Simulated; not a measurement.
Write the native input for the program that does the following.

```yaml
Task: band structure
Functional: r2SCAN
Potentials_or_basis: all-electron LAPW, scalar-relativistic
Cutoff: 208 eV (chosen from the basis error)
Basis_error_allowed: 0.001 eV/atom
k_mesh: 9 × 9 × 9
Occupations: fermi-dirac, width 0.05 eV
Spin: no spin polarisation
```

The system is Sn.

```xyz
2
Lattice="-2.9401 2.9401 1.5993 2.9401 -2.9401 1.5993 2.9401 2.9401 -1.5993" Properties=species:S:1:pos:R:3 pbc="T T T"
Sn    0.0000    0.0000    0.0000
Sn    0.0000    2.9401    0.7997
```

These files were run (other wordings do the same):

input.yaml

```yaml
crystal:
  lattice:
    - [-2.9401404553, 2.9401404553, 1.5993019889]
    - [2.9401404553, -2.9401404553, 1.5993019889]
    - [2.9401404553, 2.9401404553, -1.5993019889]
  atoms:
    - { symbol: Sn, position: [0.0, 0.0, 0.0] }
    - { symbol: Sn, position: [0.75, 0.25, 0.5] }
kpoints:
  mp_grid: { grid: [9, 9, 9] }
  band_path:
    path:
      - [0.0, 0.0, 0.0]
      - [0.0, 0.0, 0.5]
      - [-0.5, 0.5, 0.5]
      - [0.0, 0.0, 0.0]
      - [0.3239715651, 0.3239715651, -0.3239715651]
      - [0.25, 0.25, 0.25]
      - [0.0, 0.5, 0.0]
      - [-0.3239715651, 0.6760284349, 0.3239715651]
    npoints: 10
scf:
  occupations: { method: fermi_dirac, width: 0.05 }
hamiltonian:
  xc: r2scan
  pseudopotentials: { kind: all_electron, lapw: { basis_error: 0.001 } }
output:
  forces: true
  stress: true
  eigenvalues: true
```

Potentials or basis: all-electron LAPW, scalar-relativistic.

Run with:

```console
$ dft run input.yaml --threads 1 --pin off --max-ram 3072MiB --backend cpu --events-out ev --progress --plain --runs-dir out
```

Results of the run:

| Property | Result |
| --- | --- |
| Pressure | -0.1 GPa |
| Band gap along the path | none (metal or under the smearing width) |

Caveat: spin-orbit coupling is left out, which moves the levels of the heavy elements.

Run time: 26 s on 1 thread of Arm Neoverse V1 (shared host), peak memory 0.42 GiB.
